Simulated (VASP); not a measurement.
Write the native input for VASP 6.6.1 that does the following.

```yaml
Task: single point
Functional: PBEsol
Potentials_or_basis: VASP PAW PBE potentials, release 64 (Ti_sv, Pd)
Cutoff: 520 eV
k_mesh: 16 × 16 × 12
Occupations: gaussian, width 0.1 eV
Spin: no spin polarisation
Dipole_correction: no
Further_INCAR_settings: ALGO = Fast; EDIFF = 1e-06; NBANDS = 18
```

The structure of TiPd lies in POSCAR:

```
TiPd
1.0
    2.8203217082      0.0000000000      0.0000000000
    0.0000000000      2.8203217082      0.0000000000
    0.0000000000      0.0000000000      3.6803422695
Ti Pd
1 1
Direct
    0.0000000000      0.0000000000      0.0000000000
    0.5000000000      0.5000000000      0.5000000000
```

The cell comes from a database or a generator and needn't be the stable form of this composition.

The cell isn't the ideal one: uniaxial strain along c, a, b and atoms relaxed: -4.0 %.

One way to write it, as run:

INCAR

```
PREC = Accurate
ENCUT = 520
EDIFF = 1E-6
ISMEAR = 0
SIGMA = 0.1
LREAL = F
LASPH = T
NELM = 100
ALGO = Fast
ISIF = 2
LWAVE = F
LCHARG = T
GGA = PS
LELF = T
LVHAR = T
NBANDS = 18
```

KPOINTS

```
Automatic mesh
0
Gamma
  16 16 12
```

Potentials or basis: VASP PAW PBE potentials, release 64 (Ti_sv, Pd).

Run with:

```sh
$ cat potpaw_PBE.64/Ti_sv/POTCAR potpaw_PBE.64/Pd/POTCAR > POTCAR
$ mpirun -np 1 vasp_std > vasp.out
```

It gave:

| Item | Value |
| --- | --- |
| Pressure | 4.5 GPa |
| Band gap on the k mesh | none (metal or under the smearing width) |

Caveat: the PAW data sets were made with another functional, which shifts forces and pressure a little.

It took 2.6 min on 1 thread of AMD EPYC 9R45 (Zen 5) (shared host), peak memory 0.25 GiB.
